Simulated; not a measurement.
# GdTiGe (P4/nmm): the equilibrium volume, part 3 of 3

At what volume is GdTiGe (P4/nmm) free of pressure?

DFT r²SCAN, scalar-relativistic, plane waves, PAW (the target; the first runs use scalar-relativistic PBE). Earlier steps stand in the parts before.

### Step 4. Volume 21.453 Å³/atom, shape and atoms relaxed

Contents of input.yaml:

```yaml
crystal:
  lattice:
    - [4.0462396056, 0.0, 0.0]
    - [0.0, 4.0462396056, 0.0]
    - [0.0, 0.0, 7.8621345062]
  atoms:
    - { symbol: Gd, position: [0.5, 0.0, 0.6482533483], spin: 7.98 }
    - { symbol: Gd, position: [0.0, 0.5, 0.3517466517], spin: 7.98 }
    - { symbol: Ti, position: [0.0, 0.0, 0.0] }
    - { symbol: Ti, position: [0.5, 0.5, 0.0] }
    - { symbol: Ge, position: [0.5, 0.0, 0.2347754591] }
    - { symbol: Ge, position: [0.0, 0.5, 0.7652245409] }
basis:
  ecutwfc: 500
  ecutrho_ratio: 4
kpoints:
  mp_grid: { grid: [8, 8, 4] }
hamiltonian:
  xc: r2scan
scf:
  occupations: { method: gaussian, width: 0.05 }
output:
  forces: true
  stress: true
  eigenvalues: true
  populations: true
magnetization:
  spin_polarized: true
relax:
  f_tol: 0.01
  max_steps: 40
  cell: { stress_tol: 0.1, fix: [volume] }
```

On the command line:

```console
$ dft run input.yaml --threads 4 --pin off --max-ram 8192MiB --backend cpu --events-out ev --progress --plain --runs-dir out
```

Log:

```text
Warning: where an SCF of this run starts from atoms to list the orders of its open shells, Gd (sites 0, 1, from 0) starts with 6.64 μB on its 4f shell and 0.64 μB on its 5d shell, in the place of the 7.98 μB that the deck gives it: its open shells can hold no more by Hund's first rule. To start from spheres of the given moment, type scf.initial_density.shell_occupations: []
Warning: RAYON_NUM_THREADS=4 ignored (pool sized by the plan → 4); use --threads N
Gd: projections on atomic orbitals take those of the free atom [Kr 4d10] 4f7 5s2 5p6 5d1 6s2, of charge +0.00 (hamiltonian.pseudopotentials.projection_atoms); the dataset's partial waves leave at most 2.5e-4 of an orbital's norm unspanned inside its sphere
Engine: dft, x86_64-unknown-linux-gnu
Pseudopotentials: kind: paw
Pseudopotential: Gd, paw, valence charge 18, recommended cutoff 500 eV (meta_gga), Gd.paw
Pseudopotential: Ti, paw, valence charge 12, recommended cutoff 500 eV (meta_gga), Ti.paw
Pseudopotential: Ge, paw, valence charge 14, recommended cutoff 500 eV (meta_gga), Ge.paw
Functional definition: r2SCAN
  parameter k0 = 0.174
  parameter k1 = 0.065
  parameter a1 = 4.9479
  exchange = r2scan_x(k0 = k0, k1 = k1, a1 = a1)
  correlation = r2scan_c
Crystal: 6 atoms, lattice volume = 128.719 Å³
Basis set: ecut = 500 eV, 3317 PW (Γ), exchange–correlation on 120×120×240 points (64 copies of the dense FFT grid, shifted against one another)
Bands: 63, of which v1, the nominal top of the filled ones, is band 44 counted from 1 (43 counted from 0)
Symmetry: 16 space group operations
Space group: P4/nmm (ITA 129), of the structure as read, at distance tolerance 5.0e-5 Å
Magnetic group: BNS 129.411 (UNI 1071), of the structure as read, at distance tolerance 5.0e-5 Å
k-points: 45 of 256
Non-local potential: Gd, projectors of the file, l = 0: 3, l = 1: 2, l = 2: 2, l = 3: 3
Non-local potential: Ti, projectors of the file, l = 0: 3, l = 1: 2, l = 2: 3, l = 3: 1
Non-local potential: Ge, projectors of the file, l = 0: 2, l = 1: 2, l = 2: 3, l = 3: 1
PAW form: soft (Blöchl's): semilocal exchange-correlation on the pseudo side does not see the compensation charge
PAW frozen core: Gd, regenerated for the run's functional (the file was generated under x = pbe(κ = 0.804, μ = 0.2195149727645171), c = pbe(β = 0.06672455060314922))
PAW frozen core: Ti, regenerated for the run's functional (the file was generated under x = pbe(κ = 0.804, μ = 0.2195149727645171), c = pbe(β = 0.06672455060314922))
PAW frozen core: Ge, regenerated for the run's functional (the file was generated under x = pbe(κ = 0.804, μ = 0.2195149727645171), c = pbe(β = 0.06672455060314922))
PAW one-centre angular grid: Gd, 2702 points (default); XC on 224 Gauss nodes
PAW one-centre angular grid: Ti, 590 points (default); XC on 160 Gauss nodes
PAW one-centre angular grid: Ge, 590 points (default); XC on 160 Gauss nodes
Initial density: superposition of atomic densities (chi_scale 0.1, normalization cell, long waves kept (reshape's long-wave potential 0.16 eV rms))
Starting moments: Σ|m| = 15.96 μB on 2 of 6 sites
Initial wavefunctions: pseudopotential atomic-orbital guess
Functional: x = r2scan, c = r2scan; τ floored in thin density (d = 2e-4 eV/Å³)
SCF iter   1: F=—  HF=-32311.672410 eV  |F-HF|=—  |Δ(HF+E_count)|=         —  Δρ=4.30e-2 (↑4.30e-2 ↓3.89e-2)  dr2=2.22e1  dr2_τ=1.07e-1  dr2_m=3.47e-1  M=14.482 μB ∫|m|=14.813 μB  β_m=1.00  ethr=3.10e-3  ⟨swp⟩=6.2  Hψ=22161  notcnv=0  defer=11
Mixer restart at iter 1: flushing history
preconditioner: auto → Kerker (q_TF=auto, 2.561 Å⁻¹)  [metal: Δε(μ)=0.017 eV  Ē_g=14.385 eV  σ=0.050 eV  W_gap=0.19  n_scr=38 (ndim 8)  ℏωp=27.0 eV  f_vac=0.000  D(μ)=9.04/eV (n_scr^D=116)]
spin=Collinear: Kerker preconditioning applied to the charge; magnetization (m = ρ↑ − ρ↓) channel mixes plain (no charge-response kernel on spin).
SCF iter   2: F=—  HF=-32310.228373 eV  |F-HF|=—  |Δ(HF+E_count)|=    1.44e0  Δρ=1.75e-2 (↑1.54e-2 ↓1.75e-2)  dr2=1.06e0  dr2_τ=3.46e-2  dr2_m=4.83e-2  M=14.570 μB ∫|m|=15.313 μB  β_m=1.00  ethr=3.10e-3  ⟨swp⟩=3.1  Hψ=12334  notcnv=0  defer=540  κ⁻¹=1.0e0(r=1)
SCF iter   3: F=—  HF=-32310.631991 eV  |F-HF|=—  |Δ(HF+E_count)|=   4.04e-1  Δρ=1.36e-2 (↑1.10e-2 ↓1.36e-2)  dr2=5.03e-1  dr2_τ=2.66e-3  dr2_m=2.06e-2  M=14.516 μB ∫|m|=15.787 μB  β_m=1.00  ethr=1.20e-3  ⟨swp⟩=2.7  Hψ=8452  notcnv=0  defer=527  κ⁻¹=6.3e-3(r=2)
SCF iter   4: F=—  HF=-32311.186408 eV  |F-HF|=—  |Δ(HF+E_count)|=   5.54e-1  Δρ=9.01e-3 (↑7.07e-3 ↓9.01e-3)  dr2=2.45e-1  dr2_τ=1.94e-3  dr2_m=1.71e-2  M=14.111 μB ∫|m|=16.541 μB  β_m=1.00  ethr=5.71e-4  ⟨swp⟩=2.9  Hψ=9561  notcnv=0  defer=526  κ⁻¹=1.8e-3(r=3)
SCF iter   5: F=—  HF=-32312.061938 eV  |F-HF|=—  |Δ(HF+E_count)|=         —  Δρ=1.10e-2 (↑8.51e-3 ↓1.10e-2)  dr2=1.35e-1  dr2_τ=5.39e-3  dr2_m=9.31e-2  M=13.129 μB ∫|m|=17.704 μB  β_m=1.00  ethr=2.78e-4  ⟨swp⟩=2.8  Hψ=11497  notcnv=0  defer=551
Mixer restart at iter 5: flushing history
SCF iter   6: F=—  HF=-32311.781735 eV  |F-HF|=—  |Δ(HF+E_count)|=   2.80e-1  Δρ=2.01e-3 (↑1.68e-3 ↓2.01e-3)  dr2=2.03e-2  dr2_τ=3.57e-4  dr2_m=3.99e-4  M=13.179 μB ∫|m|=17.734 μB  β_m=1.00  ethr=5.68e-5  ⟨swp⟩=2.9  Hψ=11503  notcnv=0  defer=559
SCF iter   7: F=—  HF=-32311.785954 eV  |F-HF|=—  |Δ(HF+E_count)|=   4.22e-3  Δρ=1.31e-3 (↑1.31e-3 ↓1.28e-3)  dr2=1.05e-2  dr2_τ=4.38e-5  dr2_m=7.53e-5  M=13.179 μB ∫|m|=17.757 μB  β_m=1.00  ethr=2.31e-5  ⟨swp⟩=2.1  Hψ=8143  notcnv=0  defer=579  κ⁻¹=1.0e0(r=1)
SCF iter   8: F=—  HF=-32311.788095 eV  |F-HF|=—  |Δ(HF+E_count)|=   2.14e-3  Δρ=5.01e-4 (↑4.93e-4 ↓5.01e-4)  dr2=1.70e-3  dr2_τ=8.38e-6  dr2_m=2.09e-5  M=13.178 μB ∫|m|=17.793 μB  β_m=1.00  ethr=1.19e-5  ⟨swp⟩=2.0  Hψ=10578  notcnv=0  defer=582  κ⁻¹=4.0e-2(r=2)
SCF iter   9: F=—  HF=-32311.788333 eV  |F-HF|=—  |Δ(HF+E_count)|=   2.38e-4  Δρ=3.51e-4 (↑3.07e-4 ↓3.51e-4)  dr2=1.00e-3  dr2_τ=4.67e-6  dr2_m=8.26e-6  M=13.181 μB ∫|m|=17.790 μB  β_m=1.00  ethr=1.93e-6  ⟨swp⟩=2.0  Hψ=9217  notcnv=0  defer=583  κ⁻¹=6.6e-3(r=3)
SCF iter  10: F=—  HF=-32311.788362 eV  |F-HF|=—  |Δ(HF+E_count)|=   2.94e-5  Δρ=1.78e-4 (↑1.78e-4 ↓1.41e-4)  dr2=1.79e-4  dr2_τ=1.38e-6  dr2_m=2.02e-5  M=13.185 μB ∫|m|=17.771 μB  β_m=1.00  ethr=1.14e-6  ⟨swp⟩=2.0  Hψ=9217  notcnv=0  defer=583  κ⁻¹=1.4e-3(r=4)
SCF iter  11: F=—  HF=-32311.788492 eV  |F-HF|=—  |Δ(HF+E_count)|=   1.30e-4  Δρ=1.02e-4 (↑8.81e-5 ↓1.02e-4)  dr2=1.36e-5  dr2_τ=7.72e-7  dr2_m=7.12e-6  M=13.180 μB ∫|m|=17.776 μB  β_m=1.00  ethr=2.03e-7  ⟨swp⟩=2.0  Hψ=8381  notcnv=0  defer=583  κ⁻¹=4.6e-4(r=5)
SCF iter  12: F=—  HF=-32311.788521 eV  |F-HF|=—  |Δ(HF+E_count)|=   2.94e-5  Δρ=5.07e-5 (↑4.00e-5 ↓5.07e-5)  dr2=1.06e-5  dr2_τ=1.02e-7  dr2_m=3.16e-7  M=13.178 μB ∫|m|=17.781 μB  β_m=1.00  ethr=1.55e-8  ⟨swp⟩=2.1  Hψ=9571  notcnv=0  defer=583  κ⁻¹=1.6e-4(r=6)
SCF iter  13: F=—  HF=-32311.788524 eV  |F-HF|=—  |Δ(HF+E_count)|=   2.64e-6  Δρ=2.55e-5 (↑2.55e-5 ↓2.55e-5)  dr2=3.94e-6  dr2_τ=2.58e-8  dr2_m=2.37e-8  M=13.178 μB ∫|m|=17.783 μB  β_m=1.00  ethr=1.20e-8  ⟨swp⟩=2.0  Hψ=7227  notcnv=0  defer=583  κ⁻¹=8.4e-5(r=7)
SCF iter  14: F=—  HF=-32316.018836 eV  |F-HF|=—  |Δ(HF+E_count)|=         —  Δρ=6.15e-2 (↑6.09e-2 ↓6.15e-2)  dr2=2.81e-2  dr2_τ=2.33e-1  dr2_m=4.42e0  M=18.072 μB ∫|m|=18.240 μB  β_m=1.00  ethr=4.48e-9  ⟨swp⟩=2.5  Hψ=10034  notcnv=0  defer=583
Mixer restart at iter 14: flushing history
SCF iter  15: F=—  HF=-32311.657673 eV  |F-HF|=—  |Δ(HF+E_count)|=    4.36e0  Δρ=8.25e-3 (↑8.25e-3 ↓7.47e-3)  dr2=8.35e-3  dr2_τ=2.56e-3  dr2_m=7.23e-2  M=17.513 μB ∫|m|=17.874 μB  β_m=1.00  ethr=5.68e-5  ⟨swp⟩=4.0  Hψ=14160  notcnv=0  defer=583
SCF iter  16: F=—  HF=-32311.751973 eV  |F-HF|=—  |Δ(HF+E_count)|=   9.43e-2  Δρ=2.86e-3 (↑2.86e-3 ↓2.25e-3)  dr2=2.98e-3  dr2_τ=2.82e-4  dr2_m=7.06e-3  M=17.315 μB ∫|m|=17.758 μB  β_m=1.00  ethr=9.49e-6  ⟨swp⟩=3.2  Hψ=12396  notcnv=0  defer=504  κ⁻¹=1.0e0(r=1)
SCF iter  17: F=—  HF=-32311.750014 eV  |F-HF|=—  |Δ(HF+E_count)|=         —  Δρ=7.32e-4 (↑6.14e-4 ↓7.32e-4)  dr2=1.75e-3  dr2_τ=7.81e-6  dr2_m=5.82e-5  M=17.231 μB ∫|m|=17.704 μB  β_m=1.00  ethr=3.39e-6  ⟨swp⟩=2.6  Hψ=10905  notcnv=0  defer=504
Mixer restart at iter 17: flushing history
SCF iter  18: F=—  HF=-32311.749612 eV  |F-HF|=—  |Δ(HF+E_count)|=   4.02e-4  Δρ=5.29e-4 (↑4.61e-4 ↓5.29e-4)  dr2=1.19e-3  dr2_τ=4.04e-6  dr2_m=1.64e-5  M=17.237 μB ∫|m|=17.705 μB  β_m=1.00  ethr=1.99e-6  ⟨swp⟩=2.0  Hψ=9633  notcnv=0  defer=504  κ⁻¹=1.0e0(r=1)
SCF iter  19: F=—  HF=-32311.749533 eV  |F-HF|=—  |Δ(HF+E_count)|=   7.93e-5  Δρ=2.68e-4 (↑2.68e-4 ↓2.44e-4)  dr2=4.93e-4  dr2_τ=1.63e-6  dr2_m=1.40e-5  M=17.255 μB ∫|m|=17.716 μB  β_m=1.00  ethr=1.36e-6  ⟨swp⟩=2.0  Hψ=9892  notcnv=0  defer=504  κ⁻¹=5.9e-2(r=2)
SCF iter  20: F=—  HF=-32311.749862 eV  |F-HF|=—  |Δ(HF+E_count)|=         —  Δρ=1.05e-4 (↑1.04e-4 ↓1.05e-4)  dr2=5.41e-5  dr2_τ=5.73e-7  dr2_m=1.31e-6  M=17.287 μB ∫|m|=17.748 μB  ethr=5.60e-7  ⟨swp⟩=2.0  Hψ=9656  notcnv=0  defer=504
Mixer restart at iter 20: flushing history
SCF iter  21: F=—  HF=-32311.788525 eV  |F-HF|=—  |Δ(HF+E_count)|=         —  Δρ=1.07e-5 (↑7.93e-6 ↓1.07e-5)  dr2=2.29e-7  dr2_τ=7.04e-9  dr2_m=6.12e-8  M=13.178 μB ∫|m|=17.784 μB  β_m=1.00  ethr=4.48e-9  ⟨swp⟩=3.7  Hψ=13391  notcnv=0  defer=523
SCF iter  22: F=—  HF=-32311.788525 eV  |F-HF|=—  |Δ(HF+E_count)|=   2.81e-7  Δρ=8.09e-6 (↑4.97e-6 ↓8.09e-6)  dr2=3.21e-7  dr2_τ=2.88e-9  dr2_m=1.63e-8  M=13.178 μB ∫|m|=17.783 μB  β_m=1.00  ethr=2.60e-10  ⟨swp⟩=2.0  Hψ=8196  notcnv=0  defer=523  κ⁻¹=1.0e0(r=1)
SCF iter  23: F=—  HF=-32311.788525 eV  |F-HF|=—  |Δ(HF+E_count)|=   1.21e-8  Δρ=7.89e-6 (↑4.86e-6 ↓7.89e-6)  dr2=3.19e-7  dr2_τ=2.71e-9  dr2_m=1.48e-8  M=13.178 μB ∫|m|=17.783 μB  β_m=1.00  ethr=2.60e-10  ⟨swp⟩=1.0  Hψ=5670  notcnv=0  defer=523  κ⁻¹=6.7e-4(r=2)
SCF iter  24: F=—  HF=-32311.788525 eV  |F-HF|=—  |Δ(HF+E_count)|=   1.62e-7  Δρ=3.37e-6 (↑2.57e-6 ↓3.37e-6)  dr2=6.90e-8  dr2_τ=1.27e-9  dr2_m=6.31e-9  M=13.178 μB ∫|m|=17.783 μB  β_m=1.00  ethr=2.60e-10  ⟨swp⟩=2.0  Hψ=8193  notcnv=0  defer=523  κ⁻¹=4.3e-5(r=3)
SCF iter  25: F=-32311.788525 eV  HF=-32311.788525 eV  |F-HF|=2.84e-8  |Δ(HF+E_count)|=   1.35e-8  Δρ=3.28e-6 (↑2.61e-6 ↓3.28e-6)  dr2=4.37e-8  dr2_τ=5.82e-10  dr2_m=1.47e-9  M=13.178 μB ∫|m|=17.783 μB  ethr=7.84e-11  ⟨swp⟩=10.1  Hψ=24785  notcnv=0
SCF 1 converged in 25 iterations: F = -32311.788525 eV  dr2 = 4.37e-8
relax step   1: F+E_penalty+E_count = -32311.78852523 eV  Δ(F+E_penalty+E_count) = +0.000e0 eV  max|allowed force component| = 2.415e-2 eV/Å  Δτ_max = 0.0000 Å  P = -0.012 GPa  Ω = 128.719 Å³  fix = [volume]  reactions: volume -0.012 GPa  (25 SCF iters, dr2 threshold 1.00e-7 eV, accepted)
[... 18 lines left out ...]
relax step   2: F+E_penalty+E_count = -32311.78864290 eV  Δ(F+E_penalty+E_count) = -1.177e-4 eV  max|allowed force component| = 8.100e-3 eV/Å  Δτ_max = 0.0054 Å  P = -0.046 GPa  Ω = 128.719 Å³  energy of the carried Pulay correction = +2.003e-17 eV  fix = [volume]  reactions: volume -0.046 GPa  (11 SCF iters, dr2 threshold 3.64e-8 eV, accepted)
[... 26 lines left out ...]
relax step   3: F+E_penalty+E_count = -32311.78865604 eV  Δ(F+E_penalty+E_count) = -1.315e-5 eV  max|allowed force component| = 8.091e-3 eV/Å  Δτ_max = 0.0000 Å  P = -0.046 GPa  Ω = 128.719 Å³  fix = [volume]  reactions: volume -0.046 GPa  stress off target by 6.58e-2 GPa on what of the cell is left free  SCF on the basis re-selected at this cell (its energy is not comparable with the rows above)  (18 SCF iters)
basis re-selected at this cell: Δ(F+E_penalty+E_count) = -1.315e-5 eV, ΔP = +0.000 GPa vs the last step (what re-selecting the basis moved, of the pressure what is left beyond the Pulay correction that the steps carried, after the strain that the cell walked since its last selection, with what the two solves' SCF thresholds leave and, on support functions, any second-order correction that the steps lacked; it is no measure of the basis error at this ecutwfc). This SCF's stress stands 6.58e-2 GPa from its target on what of the cell is left free (relax.cell.stress_tol is 1.00e-1 GPa) and its largest allowed force component is 8.09e-3 eV/Å (relax.f_tol is 1.00e-2 eV/Å): within both
SCF converged after 18 iterations
Stability not checked: this state was not tested for a lower state beside it, because the mixer in use, unlike msr1, does not test its closes by its own steps (another_mixer; see scf.mixing.algorithm and scf.lower_state_search)
Magnetization: 13.1715 μB (50.5858 up, 37.4142 down)
Absolute magnetization: 17.7782 μB (∫|ρ↑−ρ↓|, with the PAW one-centre terms)
Spin contamination: 2.0072 ħ² per cell (⟨S²⟩ above its minimum at these occupations)
Per-site moments (μB) at R_I (Å): [(7.250362385516848, 1.2397380592191865), (7.250362385516846, 1.2397380592191865), (-0.8550259789923889, 1.130872071397428), (-0.8550259789923881, 1.130872071397428), (-0.0356137049083672, 1.1308720713974283), (-0.035613704908368786, 1.130872071397428)]
Free energy (F): -32311.788656 eV
Harris-Foulkes:  -32311.788656 eV  (|F-HF|=2.18e-11)
Internal energy: -32311.787036 eV  (E = F + TS)
E sigma→0 (E₀):  -32311.787846 eV
Entropy (-TS):   -0.001621 eV (-0.270 meV/atom)
Fermi energy:    12.863380 eV
--- Per-component energies (eV) ---
  E_band       = -572.492781
  E_kinetic    = 1579.479963
  E_local      = -9997.424855  (includes V_loc(G=0)·N_el)
  E_nonlocal   = 1422.053765
  E_hartree    = 4270.843839
  E_xc         = -780.162972
  E_vxc        = -973.961376  (∫ρ·V_xc dr)
  E_paw        = -19117.066541  (= ΣΔE_a)
  E_vpaw       = -1200.976750  (= ΣTr[D̂ρ^β])
  E_aug_tail   = 0.000211  (compensation charges beyond the density's cutoff)
  E_vtau       = 56.648523  (kinetic-family band-sum trace: ∫τ·v_τ [+ j·A + Jᵃ·Aᵃ] dr)
  E_ewald      = -9687.510650
  E_core_change = -1.999795  (= ΣΔE_core)
  E_smearing   = -0.001621  (= −TS)
  E_closure    = -0.000000  (closes the sum)
  Σ components = -32311.788656   (vs F -32311.788656, Δ=0.00e0)
--- Forces (eV/Å), atoms counted from 1 ---
  atom   1  Gd    -0.00000000     0.00000000     0.00159485
  atom   2  Gd     0.00000000     0.00000000    -0.00159485
  atom   3  Ti     0.00000000     0.00000000    -0.00000000
  atom   4  Ti     0.00000000     0.00000000     0.00000000
  atom   5  Ge     0.00000000     0.00000000    -0.00809058
  atom   6  Ge     0.00000000     0.00000000     0.00809058
  max |Σ_I F_I| component: 1.73e-18 eV/Å
--- Stress (GPa, compression-positive) ---
       -0.078502       0.000000       0.000000
        0.000000      -0.078502       0.000000
        0.000000       0.000000       0.020177
  P = ⅓ Tr σ = -0.0456 GPa (-0.456 kbar)
--- Band table (eV; the first three rows and the last of 90) ---
  k-point 0 ↑: bands = ["-45.6219", "-45.5287", "-33.7518", "-33.7184", "-20.9246", "-20.9246", "-20.8658", "-20.7608", "-20.5877", "-20.5877", "-11.1483", "-11.1417", "-11.1417", "-11.1352", "-11.1352", "-11.1314", "-11.1310", "-11.1293", "-11.1259", "-11.1192", "-10.5543", "-10.5225", "-10.5225", "-10.3913", "-10.3913", "-10.3816", "3.1383", "4.1448", "7.7609", "7.7732", "7.7732", "7.7901", "7.7901", "7.7924", "7.8131", "7.8212", "7.8259", "7.8423", "7.8423", "7.8438", "7.8438", "7.8528", "8.5513", "10.3684", "11.3944", "11.3944", "11.5412", "11.7390", "12.9084", "12.9084", "13.0039", "13.3934", "13.6825", "14.5235", "14.5235", "15.0479", "15.4477", "15.6943", "16.0812", "16.0812", "16.4751", "16.4857", "16.4857"]
[... 3 lines left out ...]
--- Relaxed structure (2 steps of the walk, 2 accepted, 1 SCFs on fresh bases) ---
  F+E_penalty+E_count = -32311.78865604 eV   max|allowed force component| = 8.091e-3 eV/Å   (the final SCF, on the basis selected at the relaxed cell)
  cell:  # Å, volume = 128.7193 Å³
    - [4.049468314822373, -3.8584914010036803e-35, 0.0]
    - [-3.8584914010036803e-35, 4.049468314822373, 0.0]
    - [0.0, 0.0, 7.849602280015179]
  atoms:
    - { symbol: Gd, position: [0.5, 0.0, 0.6482263697080914] }
    - { symbol: Gd, position: [0.0, 0.5, 0.3517736302919088] }
    - { symbol: Ti, position: [0.0, 0.0, 3.4294782415842083e-34] }
    - { symbol: Ti, position: [0.5, 0.5, -4.899254630834583e-35] }
    - { symbol: Ge, position: [0.5, 0.0, 0.2354677810999983] }
    - { symbol: Ge, position: [0.0, 0.5, 0.7645322189000018] }
--- Löwdin populations: 6 sites ---
  site symbol       q [e]    m [muB]
     0     Gd     17.7113     7.7211
     1     Gd     17.7113     7.7211
     2     Ti     11.3938    -1.0916
     3     Ti     11.3938    -1.0916
     4     Ge     14.7181    -0.0468
     5     Ge     14.7181    -0.0468
  spilling = 0.004016 (of n_electrons = 88.000000)
```

It took 99 s on 4 threads of Intel Xeon Platinum 8488C (Sapphire Rapids), shared host; peak memory 1.6 GiB.

Relaxation path:

```
step  energy from step 1 (meV/atom)  largest force component (eV/Å)  pressure (GPa)  volume (Å³/atom)
   1                            0.0                           0.024           -0.01            21.453
   2                            0.0                           0.008           -0.05            21.453
   3                            0.0                           0.008           -0.05            21.453
```

Step 1 is the start. Step 3 repeats the geometry before it on a plane-wave basis chosen anew for the final cell, which leaves the energy as it was.

This gives: volume 21.453 Å³/atom, pressure -0.05 GPa, no gap, moments in the atoms' spheres Gd 7.25; Ti -0.86 μB.

### Step 5. The way to zero pressure

| step | level | mesh | relaxed | volume (Å³/atom) | pressure (GPa) |
| --- | --- | --- | --- | --- | --- |
| 2 | PBE | 6×6×4 | all | 21.539 | -0.02 |
| 3 | r²SCAN | 8×8×4 | shape, atoms | 21.539 | -0.39 |
| 4 | r²SCAN | 8×8×4 | shape, atoms | 21.453 | -0.05 |

The cell before and after:

| cell as typed | before | after | change |
| --- | --- | --- | --- |
| a (Å) | 4.083 | 4.049 | -0.8 % |
| b (Å) | 4.083 | 4.049 | -0.8 % |
| c (Å) | 7.751 | 7.850 | +1.3 % |
| volume (Å³/atom) | 21.530 | 21.453 | -0.4 % |
| shortest distance (Å) | 2.746 | 2.742 | -0.2 % |
| space group | P4/nmm | P4/nmm | same |

### Step 6. Outcome

What follows sums up all 3 parts. Changes of volume or cell count from the first structure of part 1.

```
               quantity                                                                      value
                 volume                                                             21.453 Å³/atom
               pressure                                                                  -0.05 GPa
      conventional cell  a = 4.049 Å, b = 4.049 Å, c = 7.850 Å, α = 90.00°, β = 90.00°, γ = 90.00°
        gap on the mesh                                                               none (metal)
spin moments in spheres                                                       Gd 7.25; Ti -0.86 μB
```

**Reading.** From the first run shown, the volume went from 21.53 to 21.45 Å³/atom (-0.4 %) in 3 runs, where the pressure is zero within 0.05 GPa. No U acts on the 4f shell, so its levels can lie too near the Fermi level. Spin–orbit coupling is left out, though the cell holds Gd; it splits the 4f levels.
